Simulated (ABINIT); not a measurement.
Here is an ABINIT 10.8.3 (patched build) calculation.

The input run.abi:

```
# Pseudopotentials
pp_dirpath "./"
pseudos "Cu.upf, O.upf"

# Structure
acell 3*1.0 Angstrom
rprim
     2.3446500000    -1.7134000000     0.0000000000
     2.3446500000     1.7134000000     0.0000000000
    -0.8605543552     0.0000000000     5.0594363927
ntypat 2
znucl 29 8
natom 4
typat 1 1 2 2
xcart
     1.4022671557    -1.5982060878     4.7804745636
     2.2153731791     1.5982060878     0.0000000000
     3.1031631723     0.5368366478     7.2060873571
     3.9162691956    -0.5368366478     2.4256127936
chkprim 0
chksymtnons 0
tolsym 1.0e-6

# Plane-wave basis
ecut 42.0

# k points
kptopt 1
ngkpt 8 8 4
nshiftk 1
shiftk 0.0 0.0 0.0

# Exchange and correlation
ixc -116133

# Bands and occupations
nband 30
occopt 3
tsmear 0.00183747

# SCF cycle
nstep 100
tolvrs 1.0e-10

# Output
iomode 3
prtwf 0
prteig 0
prtebands 0
enunit 2
prtden 1
prtvha 1
prtvclmb 1
prtpot 1
prtelf 1
```

Potentials or basis: PseudoDojo NC SR PBEsol v0.4.1 standard.

Run with:

```console
$ abinit run.abi > log 2>&1
```

**Question.** Estimate the largest force.

**Answer.** 0.771 eV/Å.

**Question.** What does it give for the pressure?

**Answer.** -4.0 GPa.

**Question.** Estimate the band gap on the k mesh.

**Answer.** None (metal or under the smearing width).

Forces in eV/Å, atoms in the order of the input:
```
Cu  -0.596 -0.323  0.228
Cu  -0.596  0.323  0.228
O    0.596 -0.433 -0.228
O    0.596  0.433 -0.228
```

Caveat: the run has no spin polarisation; semilocal functionals often make such compounds metallic where correlation or magnetic order opens a gap, which also shifts bond lengths. With open d or f shells a metallic result of PBEsol can be an artefact of self-interaction; +U or a hybrid may open a gap.

Run time: the PBEsol single point behind this (4 atoms in its input) took 5.4 min on one thread of Arm Neoverse V2. The host was shared with other jobs.
